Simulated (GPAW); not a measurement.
Runs of GPAW 26.7.0 on KFeF3. The structure is cubic, space group Pm-3m (No. 221). Conventional cell: a = 4.120 Å, b = 4.120 Å, c = 4.120 Å, α = 90.00°, β = 90.00°, γ = 90.00°. Fe (site symmetry m-3m) has 6 F at 2.06 Å as nearest neighbours. Around K (site symmetry m-3m) lie 12 F at 2.91 Å. Around F (site symmetry 4/mmm) lie 2 Fe at 2.06 Å. 

```tsv
level	potentials or basis	gap on the mesh (eV)	pressure (GPa)	moment (μB)	relaxed volume (Å³/atom)
PBE	GPAW PAW data sets (gpaw-data 1.2.1), pw	none	0.0	4.00	14.22
revPBE	the program's PAW data sets (release 1.2.1) made for this functional, pw	none	0.0	4.00	14.87
RPBE	the program's PAW data sets (release 1.2.1) made for this functional, pw	none	0.0	4.00	15.06
PBEsol	PAW data sets generated in the run's folder for this functional, pw	none	0.1	4.00	(a)
```

Alike in all rows: task relaxation of cell and atoms; spin collinear, ferromagnetic start; cell relaxed; k mesh 5 × 5 × 5; cutoff (eV) 800; smearing fermi-dirac 0.05 eV.

Problem. Estimate the missing entries.

Solution. (a) 13.50.

Caveats: each step starts from the last one's moments, so a moment once lost doesn't come back; the real-space grid changes only in steps as the cell moves; a cell with one magnetic atom can't hold antiferromagnetic order, which such compounds often take; semilocal functionals often make such compounds metallic where correlation or magnetic order opens a gap, which also shifts bond lengths.

A gap of «none» marks a metal or a gap under the smearing width.

Wall time of the runs with 5 atoms in the input: PBE cell relaxation, 2.4 min; PBEsol cell relaxation, 2.5 min; RPBE cell relaxation, 3.3 min; revPBE cell relaxation, 3.4 min. They ran on one thread of Arm Neoverse V1. The times give a sense of scale, and aren't a controlled comparison. The hosts were shared with other jobs, which can slow a run.
